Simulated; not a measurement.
## PbSe: field gradients at two levels of theory

Cell: a computed structure from the Materials Project (it need not be an observed phase).

```
CELL_PARAMETERS angstrom
13.21982 0.00000 0.00000
0.00000 4.45645 0.00000
0.00000 0.00000 4.41518
ATOMIC_POSITIONS crystal
Pb 0.85958 0.75000 0.91029
Pb 0.35958 0.75000 0.58971
Pb 0.14042 0.25000 0.08971
Pb 0.64042 0.25000 0.41029
Se 0.64231 0.75000 0.95175
Se 0.14231 0.75000 0.54825
Se 0.35769 0.25000 0.04825
Se 0.85769 0.25000 0.45175
```

Sites (sets of like atoms) are named by element and the number of their first atom in this list.

First run. Computed with an electronic-structure code: DFT, PBE, plane waves and PAW, scalar-relativistic, 420 eV cutoff, Γ-centred 3×8×8 k-points, Fermi–Dirac smearing 0.01 eV.

```json
{"site": "Pb", "atom": "1", "V_zz (10²¹ V/m²)": "-9.83", "η": "0.23"}
{"site": "Se", "atom": "5", "V_zz (10²¹ V/m²)": "-1.56", "η": "0.06"}
```

Second run. The same atoms and settings, except that the functional is r2SCAN and the cutoff is 500 eV.

(1) Given the first result, estimate the second.

Results:

(1) 

```json
{"site": "Pb", "atom": "1", "V_zz": "-12.22", "η": "0.19", "change of V_zz": "-2.39"}
{"site": "Se", "atom": "5", "V_zz": "-1.84", "η": "0.49", "change of V_zz": "-0.28"}
```

The largest change of V_zz is on Pb, from -9.83 to -12.22. In per cent, |V_zz| changes by +24 on Pb, +18 on Se (all sites that start above 0.5). Where |V_zz| stays above 0.1, η moves most on Se, from 0.06 to 0.49.

Spin–orbit coupling is left out, which by the program's warning shifts gradients at and beside heavy atoms such as Pb by some per cent, and by up to a factor of two.

Run times: of two timed runs behind this (inputs of 8 atoms), the shorter took 1.7 min of wall time and the longer 3.4 min, on one thread of Arm Neoverse V1. Launch command: `dft run input.yaml --threads 1 --pin off --max-ram 3072MiB --backend cpu --events-out ev --progress --plain --runs-dir out`. The hosts were shared with other jobs. The program was a development build.
